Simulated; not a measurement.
Ga$_{2}$O$_{3}$: moving Ga off its site

Ga$_{2}$O$_{3}$, R-3c, a = 4.985 Å, c = 13.442 Å. This isn't the usual stable structure of the compound. The program: r2SCAN, PAW, 500 eV, Γ-centred 6×6×6 mesh on 10 atoms, Gaussian smearing 0.05 eV; no spin polarisation.

```
CELL_PARAMETERS angstrom
2.49230 1.43893 4.48067
-2.49230 1.43893 4.48067
0.00000 -2.87786 4.48067
ATOMIC_POSITIONS crystal
Ga 0.35540 0.35540 0.35540
Ga 0.14460 0.14460 0.14460
Ga 0.64460 0.64460 0.64460
Ga 0.85540 0.85540 0.85540
O 0.55363 0.94637 0.25000
O 0.25000 0.55363 0.94637
O 0.94637 0.25000 0.55363
O 0.44637 0.05363 0.75000
O 0.75000 0.44637 0.05363
O 0.05363 0.75000 0.44637
```

Atom 1 (Ga) moves by x along the unit vector (0.707, 0.707, 0.000), with its periodic images; all else is held. y is the free energy of the cell over the start, F the force along the path summed over the moved atoms.

| x (Å) | y (meV) | F (eV/Å) |
| --- | --- | --- |
| -0.450 | ? | ? |
| -0.300 | 760.5 | 5.14 |
| -0.150 | 189.5 | 2.52 |
| 0.000 | 0.0 | 0.00 |
| 0.075 | 49.5 | -1.34 |
| 0.150 | 204.0 | -2.81 |
| 0.225 | 476.4 | -4.49 |
| 0.300 | 885.3 | -6.46 |
| 0.375 | 1455.0 | -8.80 |
| 0.450 | 2215.8 | -11.58 |

Problem. Fit y = c2 x² + c3 x³ + c4 x⁴ to the energies of the other rows, give the force constant, and predict energy and force of the missing row.

Solution. Least squares on the rows shown. y = 8543.4 x² + 2310.7 x³ + 6700.3 x⁴. The force constant is 2 c2 = 17.1 eV/Å² (for all images moving together, not for a lone atom). The force −dy/dx at the missing row is 8.73 eV/Å (computed 8.03). At x = -0.450 the fit asked for gives 1794.2 meV. The run gave 1744.8 meV, so the fit is 49.4 meV too high, 2.2 % of the span of the series, against an rms of 0.7 meV on the fitted rows. The row lies outside the fitted range. With a term in x⁵ added, a fit to the same known rows predicts 1759.1 meV, so most of the miss is curvature that the known rows already hold.

Run times: 10 of the runs behind this (r2SCAN single point; inputs of 10 atoms) took 8.3 to 58 s of wall time each (median 43 s), on 2 threads of virtual AMD Turin (Zen 5). Launch command: `dft run input.yaml --threads 2 --pin off --max-ram 5120MiB --backend cpu --events-out ev --progress --plain --runs-dir out`. The hosts were shared with other jobs. The program was a development build.
